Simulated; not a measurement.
SrFeO3:

```xyz
5
Lattice="3.8288 0.0000 0.0000 0.0000 3.8288 0.0000 0.0000 0.0000 3.8288" Properties=species:S:1:pos:R:3 pbc="T T T"
Sr    0.0000    0.0000    0.0000
Fe    1.9144    1.9144    1.9144
O     1.9144    1.9144    0.0000
O     1.9144    0.0000    1.9144
O     0.0000    1.9144    1.9144
```

The cell is a database's computed one.

Alike in all runs: program unnamed; functional PBEsol; potentials or basis built-in PAW; cutoff 420 eV (not typed: the program's choice for these potentials); k mesh 7 × 7 × 7; occupations fermi-dirac, width 0.05 eV.

Starts and where they ended:

```tsv
start	free energy over the lowest (meV/atom)	net moment (μB)	site or absolute moments (μB)	gap
collinear spin, ferromagnetic start of up to 4.5 μB	0.0	3.33	Sr +0.01; Fe +2.56; O +0.15	none (metal or under the smearing width)
no spin polarisation	188.1	-	-	none (metal or under the smearing width)
collinear spin, random start of up to 1.49 μB	0.0	3.33	Sr +0.01; Fe +2.56; O +0.15	none (metal or under the smearing width)
collinear spin, ferromagnetic start of up to 3 μB	0.0	3.33	Sr +0.01; Fe +2.56; O +0.15	none (metal or under the smearing width)
```

Allowing spin polarisation gains 188 meV/atom. A still lower state may exist.

Caveats: semilocal functionals often make such compounds metallic where correlation or magnetic order opens a gap, which also shifts bond lengths; a cell with one magnetic atom can't hold antiferromagnetic order, which such compounds often take (some runs).

Cost: 4 timed runs behind this (PBEsol single point; inputs of 5 atoms) took 2.6 to 9.8 s of wall time each, on 2 threads of AMD EPYC 7571. Launch command: `dft run input.yaml --threads 2 --pin off --max-ram 5632MiB --backend cpu --events-out ev --progress --plain --runs-dir out`. The hosts were shared, so the times are rough. The program was a development build.
